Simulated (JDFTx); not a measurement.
## MnSe under changes of volume

One of the cells (20.443 Å³/atom); the others are scaled copies at fixed shape and fractional positions:

```xyz
2
Lattice="0.0000 2.7343 2.7343 2.7343 0.0000 2.7343 2.7343 2.7343 0.0000" Properties=species:S:1:pos:R:3 pbc="T T T"
Se    2.7343    2.7343    2.7343
Mn    0.0000    0.0000    0.0000
```

The cell is a database's computed one.

- Program: JDFTx 1.7.0 (patched build)
- Functional: PBEsol
- Potentials or basis: PseudoDojo-SR-PBEsol-0.4.1-standard with smoothed tails
- Cutoff: 1306 eV
- Density cutoff: 10449 eV
- k mesh: 6 × 6 × 6
- Occupations: fermi-dirac, width 0.05 eV
- Spin: collinear spin, ferromagnetic start
- Starting moments: [0.0, 4.0] μB

```csv
volume (Å³/atom),energy over the lowest point (meV/atom),pressure (GPa),moment (μB per cell)
19.216,0.00,-3.7,4.53
19.625,10.52,-4.6,4.58
20.034,?,?,?
20.443,38.35,-6.3,4.67
20.851,55.42,-6.9,4.73
21.260,73.58,-7.2,4.79
21.669,92.14,-7.6,4.86
```

Q: What does the run at 20.034 Å³/atom give?

A: Energy over the lowest point 23.24 meV/atom; pressure -5.5 GPa; moment 4.63 μB per cell.

Worked out: A Birch-Murnaghan fit of order 3 (a polynomial in V^(-2/3)) to the other rows has no minimum within the range. It gives 23.39 meV/atom at 20.034 Å³/atom, against the run's 23.24, and -dE/dV = -5.6 GPa, against -5.5. A parabola through the other rows of the moment, of slope 0.12 μB per Å³/atom there, gives 4.62 μB, against the run's 4.63.

Energies are extrapolated to zero smearing.

Caveats: a cell with one magnetic atom can't hold antiferromagnetic order, which such compounds often take.

Timing: 7 timed runs behind this (PBEsol equation of state; inputs of 2 atoms) took 2.5 to 2.7 min of wall time each (median 2.6 min), on 2 threads of Arm Neoverse V1. Launch command: `jdftx -c 2 -i MnSe.in -o MnSe.out`. The hosts were shared, so the times are rough.
